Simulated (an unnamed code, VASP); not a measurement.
# Cross-check of Si53AsN72 (As_Si) between VASP and the unnamed code

Aim: how closely do two programs agree when they are given the same cell, functional and k mesh? Of the first pair: The structure shown is the start of the unnamed-code relaxation below; VASP solves that cell, so the two are compared at the walk's first step.

Calculated with the unnamed code; plane waves, with VASP 6.6.1 beside it; PBEsol.

**1. The starting structure**

The cell holds 126 atoms: 53 Si, 72 N and 1 As. Its edges and angles: a = 13.206 Å, b = 13.206 Å, c = 8.731 Å, α = 90.0°, β = 90.0°, γ = 120.0°. It derives from Si3N4 (Si3N4 (P6_3/m)). Nearest the centre at fractional (0.353, 0.473, 0.583): As126 at 0.05 Å, N84 at 1.71 Å, N112 at 1.73 Å, N88 at 1.75 Å, N79 at 1.78 Å, Si2 at 2.90 Å, Si37 at 2.92 Å, Si27 at 2.96 Å. The cell carries charge +1.

**2. The unnamed code: relaxation, PBEsol**

The unnamed code runs on its PAW soft_1 files.

The two programs are compared at the cell with which this relaxation starts, whose forces are those of its first step.

Contents of input.yaml:

```yaml
crystal:
  lattice:
    - [11.43668588, 6.60297367, 0.0]
    - [-11.43668588, 6.60297367, 0.0]
    - [0.0, 0.0, 8.73076733]
  atoms:
    - { symbol: Si, position: [0.01950046, 0.80655545, 0.25] }
    - { symbol: Si, position: [0.3528338, 0.47322211, 0.25] }
    - { symbol: Si, position: [0.68616713, 0.13988878, 0.25] }
    - { symbol: Si, position: [0.21294502, 0.01950046, 0.08333333] }
    - { symbol: Si, position: [0.54627835, 0.68616713, 0.08333333] }
    - { symbol: Si, position: [0.87961168, 0.3528338, 0.08333333] }
    - { symbol: Si, position: [0.13988878, 0.45372165, 0.08333333] }
    - { symbol: Si, position: [0.47322211, 0.12038832, 0.08333333] }
    - { symbol: Si, position: [0.80655545, 0.78705498, 0.08333333] }
    - { symbol: Si, position: [0.19344455, 0.21294502, 0.25] }
    - { symbol: Si, position: [0.52677789, 0.87961168, 0.25] }
    - { symbol: Si, position: [0.86011122, 0.54627835, 0.25] }
    - { symbol: Si, position: [0.12038832, 0.6471662, 0.25] }
    - { symbol: Si, position: [0.45372165, 0.31383287, 0.25] }
    - { symbol: Si, position: [0.78705498, 0.98049954, 0.25] }
    - { symbol: Si, position: [0.31383287, 0.86011122, 0.08333333] }
    - { symbol: Si, position: [0.6471662, 0.52677789, 0.08333333] }
    - { symbol: Si, position: [0.98049954, 0.19344455, 0.08333333] }
    - { symbol: "N", position: [0.0, 0.66666667, 0.25] }
    - { symbol: "N", position: [0.33333333, 0.33333333, 0.25] }
    - { symbol: "N", position: [0.66666667, 0.0, 0.25] }
    - { symbol: "N", position: [0.0, 0.33333333, 0.08333333] }
    - { symbol: "N", position: [0.33333333, 0.0, 0.08333333] }
    - { symbol: "N", position: [0.66666667, 0.66666667, 0.08333333] }
    - { symbol: "N", position: [0.21345843, 0.45653274, 0.25] }
    - { symbol: "N", position: [0.54679176, 0.12319941, 0.25] }
    - { symbol: "N", position: [0.8801251, 0.78986608, 0.25] }
    - { symbol: "N", position: [0.09025902, 0.8801251, 0.08333333] }
    - { symbol: "N", position: [0.42359235, 0.54679176, 0.08333333] }
    - { symbol: "N", position: [0.75692569, 0.21345843, 0.08333333] }
    - { symbol: "N", position: [0.12319941, 0.57640765, 0.08333333] }
    - { symbol: "N", position: [0.45653274, 0.24307431, 0.08333333] }
    - { symbol: "N", position: [0.78986608, 0.90974098, 0.08333333] }
    - { symbol: "N", position: [0.21013392, 0.09025902, 0.25] }
    - { symbol: "N", position: [0.54346726, 0.75692569, 0.25] }
    - { symbol: "N", position: [0.87680059, 0.42359235, 0.25] }
    - { symbol: "N", position: [0.1198749, 0.21013392, 0.08333333] }
    - { symbol: "N", position: [0.45320824, 0.87680059, 0.08333333] }
    - { symbol: "N", position: [0.78654157, 0.54346726, 0.08333333] }
    - { symbol: "N", position: [0.24307431, 0.78654157, 0.25] }
    - { symbol: "N", position: [0.57640765, 0.45320824, 0.25] }
    - { symbol: "N", position: [0.90974098, 0.1198749, 0.25] }
    - { symbol: Si, position: [0.01950046, 0.80655545, 0.58333333] }
    - { symbol: As, position: [0.3528338, 0.47322211, 0.58333333] }
    - { symbol: Si, position: [0.68616713, 0.13988878, 0.58333333] }
    - { symbol: Si, position: [0.21294502, 0.01950046, 0.41666667] }
    - { symbol: Si, position: [0.54627835, 0.68616713, 0.41666667] }
    - { symbol: Si, position: [0.87961168, 0.3528338, 0.41666667] }
    - { symbol: Si, position: [0.13988878, 0.45372165, 0.41666667] }
    - { symbol: Si, position: [0.47322211, 0.12038832, 0.41666667] }
    - { symbol: Si, position: [0.80655545, 0.78705498, 0.41666667] }
    - { symbol: Si, position: [0.19344455, 0.21294502, 0.58333333] }
    - { symbol: Si, position: [0.52677789, 0.87961168, 0.58333333] }
    - { symbol: Si, position: [0.86011122, 0.54627835, 0.58333333] }
    - { symbol: Si, position: [0.12038832, 0.6471662, 0.58333333] }
    - { symbol: Si, position: [0.45372165, 0.31383287, 0.58333333] }
    - { symbol: Si, position: [0.78705498, 0.98049954, 0.58333333] }
    - { symbol: Si, position: [0.31383287, 0.86011122, 0.41666667] }
    - { symbol: Si, position: [0.6471662, 0.52677789, 0.41666667] }
    - { symbol: Si, position: [0.98049954, 0.19344455, 0.41666667] }
    - { symbol: "N", position: [0.0, 0.66666667, 0.58333333] }
    - { symbol: "N", position: [0.33333333, 0.33333333, 0.58333333] }
    - { symbol: "N", position: [0.66666667, 0.0, 0.58333333] }
    - { symbol: "N", position: [0.0, 0.33333333, 0.41666667] }
    - { symbol: "N", position: [0.33333333, 0.0, 0.41666667] }
    - { symbol: "N", position: [0.66666667, 0.66666667, 0.41666667] }
    - { symbol: "N", position: [0.21345843, 0.45653274, 0.58333333] }
    - { symbol: "N", position: [0.54679176, 0.12319941, 0.58333333] }
    - { symbol: "N", position: [0.8801251, 0.78986608, 0.58333333] }
    - { symbol: "N", position: [0.09025902, 0.8801251, 0.41666667] }
    - { symbol: "N", position: [0.42359235, 0.54679176, 0.41666667] }
    - { symbol: "N", position: [0.75692569, 0.21345843, 0.41666667] }
    - { symbol: "N", position: [0.12319941, 0.57640765, 0.41666667] }
    - { symbol: "N", position: [0.45653274, 0.24307431, 0.41666667] }
    - { symbol: "N", position: [0.78986608, 0.90974098, 0.41666667] }
    - { symbol: "N", position: [0.21013392, 0.09025902, 0.58333333] }
    - { symbol: "N", position: [0.54346726, 0.75692569, 0.58333333] }
    - { symbol: "N", position: [0.87680059, 0.42359235, 0.58333333] }
    - { symbol: "N", position: [0.1198749, 0.21013392, 0.41666667] }
    - { symbol: "N", position: [0.45320824, 0.87680059, 0.41666667] }
    - { symbol: "N", position: [0.78654157, 0.54346726, 0.41666667] }
    - { symbol: "N", position: [0.24307431, 0.78654157, 0.58333333] }
    - { symbol: "N", position: [0.57640765, 0.45320824, 0.58333333] }
    - { symbol: "N", position: [0.90974098, 0.1198749, 0.58333333] }
    - { symbol: Si, position: [0.01950046, 0.80655545, 0.91666667] }
    - { symbol: Si, position: [0.3528338, 0.47322211, 0.91666667] }
    - { symbol: Si, position: [0.68616713, 0.13988878, 0.91666667] }
    - { symbol: Si, position: [0.21294502, 0.01950046, 0.75] }
    - { symbol: Si, position: [0.54627835, 0.68616713, 0.75] }
    - { symbol: Si, position: [0.87961168, 0.3528338, 0.75] }
    - { symbol: Si, position: [0.13988878, 0.45372165, 0.75] }
    - { symbol: Si, position: [0.47322211, 0.12038832, 0.75] }
    - { symbol: Si, position: [0.80655545, 0.78705498, 0.75] }
    - { symbol: Si, position: [0.19344455, 0.21294502, 0.91666667] }
    - { symbol: Si, position: [0.52677789, 0.87961168, 0.91666667] }
    - { symbol: Si, position: [0.86011122, 0.54627835, 0.91666667] }
    - { symbol: Si, position: [0.12038832, 0.6471662, 0.91666667] }
    - { symbol: Si, position: [0.45372165, 0.31383287, 0.91666667] }
    - { symbol: Si, position: [0.78705498, 0.98049954, 0.91666667] }
    - { symbol: Si, position: [0.31383287, 0.86011122, 0.75] }
    - { symbol: Si, position: [0.6471662, 0.52677789, 0.75] }
    - { symbol: Si, position: [0.98049954, 0.19344455, 0.75] }
    - { symbol: "N", position: [0.0, 0.66666667, 0.91666667] }
    - { symbol: "N", position: [0.33333333, 0.33333333, 0.91666667] }
    - { symbol: "N", position: [0.66666667, 0.0, 0.91666667] }
    - { symbol: "N", position: [0.0, 0.33333333, 0.75] }
    - { symbol: "N", position: [0.33333333, 0.0, 0.75] }
    - { symbol: "N", position: [0.66666667, 0.66666667, 0.75] }
    - { symbol: "N", position: [0.21345843, 0.45653274, 0.91666667] }
    - { symbol: "N", position: [0.54679176, 0.12319941, 0.91666667] }
    - { symbol: "N", position: [0.8801251, 0.78986608, 0.91666667] }
    - { symbol: "N", position: [0.09025902, 0.8801251, 0.75] }
    - { symbol: "N", position: [0.42359235, 0.54679176, 0.75] }
    - { symbol: "N", position: [0.75692569, 0.21345843, 0.75] }
    - { symbol: "N", position: [0.12319941, 0.57640765, 0.75] }
    - { symbol: "N", position: [0.45653274, 0.24307431, 0.75] }
    - { symbol: "N", position: [0.78986608, 0.90974098, 0.75] }
    - { symbol: "N", position: [0.21013392, 0.09025902, 0.91666667] }
    - { symbol: "N", position: [0.54346726, 0.75692569, 0.91666667] }
    - { symbol: "N", position: [0.87680059, 0.42359235, 0.91666667] }
    - { symbol: "N", position: [0.1198749, 0.21013392, 0.75] }
    - { symbol: "N", position: [0.45320824, 0.87680059, 0.75] }
    - { symbol: "N", position: [0.78654157, 0.54346726, 0.75] }
    - { symbol: "N", position: [0.24307431, 0.78654157, 0.91666667] }
    - { symbol: "N", position: [0.57640765, 0.45320824, 0.91666667] }
    - { symbol: "N", position: [0.90974098, 0.1198749, 0.91666667] }
  host:
    repeats: [1, 1, 3]
    atoms:
      - { symbol: Si, position: [0.01950046, 0.80655545, 0.75] }
      - { symbol: Si, position: [0.3528338, 0.47322211, 0.75] }
      # ... 40 more atoms of the perfect host
total_charge: 1
basis:
  ecutwfc: 420
  xc_grid: 2
hamiltonian:
  xc: pbesol
  pseudopotentials: { kind: paw, paw: { folder: soft_1 }, xc_functional: pbe }
kpoints:
  mp_grid: { grid: [1, 1, 1], shift: [0.25, 0.25, 0.25] }
scf:
  occupations: { method: fixed }
  max_iter: 80
output:
  forces: true
  charged_corrections:
    epsilon: [4.29, 4.29, 4.37]
    static_epsilon: [8.29, 8.29, 8.25]
    defect_position: [0.352834, 0.473222, 0.583333]
relax:
  f_tol: 0.02
  max_steps: 80
  random_displacement: { amplitude: 0.05, seed: 1199 }
checkpoint:
  write: "../qp1.relax.run"
  compress: false
  write_wavefunctions: true
  write_every: 100000
```

Run with:

```bash
dft run input.yaml --threads 4 --pin off --max-ram 15073MiB --backend cpu --events-out ev --progress --plain --runs-dir out
```

Numbers of over 12 decimals in the logs are rounded to 6 here.

What it wrote:

```text
Engine: dft, aarch64-unknown-linux-gnu
Pseudopotentials: kind: paw
Pseudopotential: Si, paw, valence charge 4, recommended cutoff 420 eV (normal), soft_1/Si.paw
Pseudopotential: N, paw, valence charge 5, recommended cutoff 420 eV (normal), soft_1/N.paw
Pseudopotential: As, paw, valence charge 15, recommended cutoff 420 eV (normal), soft_1/As.paw
Functional definition: PBEsol
  exchange = pbesol_x
  correlation = pbesol_c
Crystal: 126 atoms, lattice volume = 1318.628 Å³
Basis set: ecut = 420 eV, 25805 PW (Γ), exchange–correlation on 180×180×120 points (8 copies of the dense FFT grid, shifted against one another)
Bands: 419, of which v1, the nominal top of the filled ones, is band 293 counted from 1 (292 counted from 0)
Symmetry: 1 space group operations
k-points: 1
Non-local potential: Si, projectors of the file, l = 0: 2, l = 1: 2, l = 2: 1
Non-local potential: N, projectors of the file, l = 0: 2, l = 1: 2, l = 2: 1
Non-local potential: As, projectors of the file, l = 0: 2, l = 1: 2, l = 2: 3, l = 3: 1
PAW form: soft (Blöchl's): semilocal exchange-correlation on the pseudo side does not see the compensation charge
PAW frozen core: Si, regenerated for the run's functional, and the local potential with it (the file was generated under x = pbe(κ = 0.804, μ = 0.219515), c = pbe(β = 0.066725))
PAW frozen core: N, regenerated for the run's functional, and the local potential with it (the file was generated under x = pbe(κ = 0.804, μ = 0.219515), c = pbe(β = 0.066725))
PAW frozen core: As, regenerated for the run's functional, and the local potential with it (the file was generated under x = pbe(κ = 0.804, μ = 0.219515), c = pbe(β = 0.066725))
PAW one-centre angular grid: Si, 110 points (default); XC on 64 Gauss nodes
PAW one-centre angular grid: N, 110 points (default); XC on 64 Gauss nodes
PAW one-centre angular grid: As, 590 points (default); XC on 64 Gauss nodes
Initial density: superposition of atomic densities (chi_scale 0.1, normalization cell, long waves kept (reshape's long-wave potential 0.10 eV rms))
Initial wavefunctions: pseudopotential atomic-orbital guess
Functional: x = pbesol(κ = 0.804, μ = 0.123457), c = pbesol(β = 0.046)
SCF iter   1: F=—  HF=-65254.481654 eV  |F-HF|=—  |Δ(HF+E_count)|=         —  Δρ=1.50e-1  dr2=3.11e2  ethr=3.10e-3  ⟨swp⟩=7.0  Hψ=1658  notcnv=0  defer=123
preconditioner: auto → Resta (q_TF=auto, 2.383 Å⁻¹)  ε∞=3.5  [insulator: Δε(μ)=5.462 eV  Ē_g=15.401 eV  n_scr=282 (ndim 8)  ℏωp=24.5 eV  f_vac=0.011  ε∞_Penn≈3.5]
SCF iter   2: F=—  HF=-65159.734073 eV  |F-HF|=—  |Δ(HF+E_count)|=    9.47e1  Δρ=4.87e-2  dr2=1.80e1  ethr=3.10e-3  ⟨swp⟩=4.0  Hψ=941  notcnv=0  defer=124
SCF iter   3: F=—  HF=-65156.310349 eV  |F-HF|=—  |Δ(HF+E_count)|=    3.42e0  Δρ=2.38e-2  dr2=4.16e0  ethr=3.08e-3  ⟨swp⟩=2.0  Hψ=428  notcnv=0  defer=124
SCF iter   4: F=—  HF=-65155.688385 eV  |F-HF|=—  |Δ(HF+E_count)|=   6.22e-1  Δρ=2.54e-3  dr2=9.46e-2  ethr=7.11e-4  ⟨swp⟩=4.0  Hψ=594  notcnv=0  defer=124
SCF iter   5: F=—  HF=-65155.705857 eV  |F-HF|=—  |Δ(HF+E_count)|=   1.75e-2  Δρ=1.24e-3  dr2=2.40e-2  ethr=1.61e-5  ⟨swp⟩=4.0  Hψ=597  notcnv=0  defer=124
SCF iter   6: F=—  HF=-65155.718289 eV  |F-HF|=—  |Δ(HF+E_count)|=   1.24e-2  Δρ=3.54e-4  dr2=2.43e-3  ethr=4.09e-6  ⟨swp⟩=3.0  Hψ=595  notcnv=0  defer=124
SCF iter   7: F=—  HF=-65155.720018 eV  |F-HF|=—  |Δ(HF+E_count)|=   1.73e-3  Δρ=1.76e-4  dr2=5.19e-4  ethr=4.15e-7  ⟨swp⟩=2.0  Hψ=714  notcnv=0  defer=124
SCF iter   8: F=—  HF=-65155.720508 eV  |F-HF|=—  |Δ(HF+E_count)|=   4.90e-4  Δρ=5.24e-5  dr2=5.16e-5  ethr=8.86e-8  ⟨swp⟩=2.0  Hψ=591  notcnv=0  defer=124
SCF iter   9: F=—  HF=-65155.720611 eV  |F-HF|=—  |Δ(HF+E_count)|=   1.03e-4  Δρ=2.00e-5  dr2=5.39e-6  ethr=1.71e-9  ⟨swp⟩=4.0  Hψ=1297  notcnv=0
SCF iter  10: F=-65155.720614 eV  HF=-65155.720615 eV  |F-HF|=5.57e-7  |Δ(HF+E_count)|=   3.90e-6  Δρ=1.02e-5  dr2=1.29e-6  ethr=9.20e-10  ⟨swp⟩=2.0  Hψ=1302  notcnv=0
SCF 1 converged in 10 iterations: F = -65155.720614 eV  dr2 = 1.29e-6
  greatest PAW one-centre occupation: 1.000 electrons in one spin orbital (limit 2), on the As atom at site 43 (counted from 0), in its partial waves of l = 2
relax step   1: F+E_penalty+E_count = -65155.72061418 eV  Δ(F+E_penalty+E_count) = +0.000e0 eV  max|allowed force component| = 3.446e0 eV/Å  Δτ_max = 0.0000 Å  (10 SCF iters, dr2 threshold 1.00e-5 eV, accepted)
Initial density: handed on by an earlier stage of this run
Initial wavefunctions: those handed on with the density
iter 1 solved again at ethr=1.02e-4 eV; its pass at ethr=3.10e-3 eV (dr2=6.00e-1 eV) is discarded
SCF iter   1: F=—  HF=-65159.223741 eV  |F-HF|=—  |Δ(HF+E_count)|=         —  Δρ=6.65e-3  dr2=6.20e-1  ethr=1.02e-4  ⟨swp⟩=2.0  Hψ=1355  notcnv=0  defer=124
[...]
- { symbol: N, position: [0.333388, 0.333363, 0.251678] }
    - { symbol: N, position: [0.666638, 4.8968455022502244e-5, 0.250269] }
    - { symbol: N, position: [-0.000122616, 0.333197, 0.083538] }
    - { symbol: N, position: [0.333272, 0.000111524, 0.083539] }
    - { symbol: N, position: [0.666923, 0.666905, 0.083535] }
    - { symbol: N, position: [0.213408, 0.456416, 0.250011] }
    - { symbol: N, position: [0.546766, 0.122878, 0.249996] }
    - { symbol: N, position: [0.880490, 0.790073, 0.250120] }
    - { symbol: N, position: [0.090465, 0.880093, 0.083580] }
    - { symbol: N, position: [0.424052, 0.547589, 0.083561] }
    - { symbol: N, position: [0.757035, 0.213387, 0.083569] }
    - { symbol: N, position: [0.123239, 0.576438, 0.083565] }
    - { symbol: N, position: [0.456634, 0.243233, 0.083579] }
    - { symbol: N, position: [0.789402, 0.909429, 0.083578] }
    - { symbol: N, position: [0.210251, 0.090338, 0.250357] }
    - { symbol: N, position: [0.543634, 0.757571, 0.249919] }
    - { symbol: N, position: [0.876849, 0.423585, 0.250226] }
    - { symbol: N, position: [0.120263, 0.210743, 0.083590] }
    - { symbol: N, position: [0.452844, 0.876791, 0.083563] }
    - { symbol: N, position: [0.786253, 0.543166, 0.083569] }
    - { symbol: N, position: [0.242856, 0.786487, 0.250179] }
    - { symbol: N, position: [0.575912, 0.453876, 0.250344] }
    - { symbol: N, position: [0.909726, 0.119556, 0.250126] }
    - { symbol: Si, position: [0.019951, 0.806521, 0.583575] }
    - { symbol: As, position: [0.353914, 0.473159, 0.583561] }
    - { symbol: Si, position: [0.686197, 0.139869, 0.583569] }
    - { symbol: Si, position: [0.212944, 0.018897, 0.416386] }
    - { symbol: Si, position: [0.550946, 0.690974, 0.416439] }
    - { symbol: Si, position: [0.878623, 0.352630, 0.416873] }
    - { symbol: Si, position: [0.137539, 0.453309, 0.413752] }
    - { symbol: Si, position: [0.473354, 0.119462, 0.416624] }
    - { symbol: Si, position: [0.807948, 0.787922, 0.416868] }
    - { symbol: Si, position: [0.189393, 0.208707, 0.583584] }
    - { symbol: Si, position: [0.526472, 0.880764, 0.583566] }
    - { symbol: Si, position: [0.860141, 0.546180, 0.583573] }
    - { symbol: Si, position: [0.120202, 0.647280, 0.583569] }
    - { symbol: Si, position: [0.457144, 0.312863, 0.583577] }
    - { symbol: Si, position: [0.786742, 0.980294, 0.583580] }
    - { symbol: Si, position: [0.313406, 0.859822, 0.416841] }
    - { symbol: Si, position: [0.647755, 0.527214, 0.416421] }
    - { symbol: Si, position: [0.979572, 0.192921, 0.416703] }
    - { symbol: N, position: [-0.000120841, 0.666452, 0.583594] }
[...]
- { symbol: Si, position: [0.019718, 0.806508, 0.917053] }
    - { symbol: Si, position: [0.351727, 0.472020, 0.920249] }
    - { symbol: Si, position: [0.686244, 0.139932, 0.917065] }
    - { symbol: Si, position: [0.212939, 0.018891, 0.750751] }
    - { symbol: Si, position: [0.550958, 0.690976, 0.750659] }
    - { symbol: Si, position: [0.878626, 0.352628, 0.750242] }
    - { symbol: Si, position: [0.137534, 0.453303, 0.753349] }
[...]
- { symbol: Si, position: [0.526596, 0.880539, 0.917078] }
    - { symbol: Si, position: [0.859987, 0.546086, 0.917001] }
    - { symbol: Si, position: [0.120247, 0.647478, 0.917162] }
    - { symbol: Si, position: [0.454387, 0.313933, 0.917065] }
    - { symbol: Si, position: [0.786756, 0.980289, 0.917085] }
    - { symbol: Si, position: [0.313401, 0.859822, 0.750272] }
    - { symbol: Si, position: [0.647757, 0.527213, 0.750706] }
    - { symbol: Si, position: [0.979576, 0.192918, 0.750439] }
[...]
- { symbol: N, position: [0.543622, 0.757563, 0.917182] }
    - { symbol: N, position: [0.876846, 0.423581, 0.916901] }
    - { symbol: N, position: [0.119719, 0.210588, 0.750336] }
    - { symbol: N, position: [0.452912, 0.876807, 0.750296] }
    - { symbol: N, position: [0.786193, 0.542915, 0.750076] }
    - { symbol: N, position: [0.242851, 0.786487, 0.916931] }
    - { symbol: N, position: [0.575910, 0.453877, 0.916782] }
    - { symbol: N, position: [0.909730, 0.119549, 0.917015] }
```

Wall time 2.8 min (4 threads of Arm Neoverse V1, shared host); peak memory 3.1 GiB.

(Continued in part 2 of 3.)

[Lines on the potential files, build, host, timing and source positions are cut from VASP's logs without a mark.]

[Logs are printed without paths, hosts, clocks, repeated set-up lines and the standing remarks that a program may print on its own settings, such as how far it seeks lower states.]

[Hosts, paths, dates, database ids (printed as entryN), source tags and the programs' standing remarks are cut or masked in the printed files.]

[VASP runs that did not converge can be left out without a line of their own.]
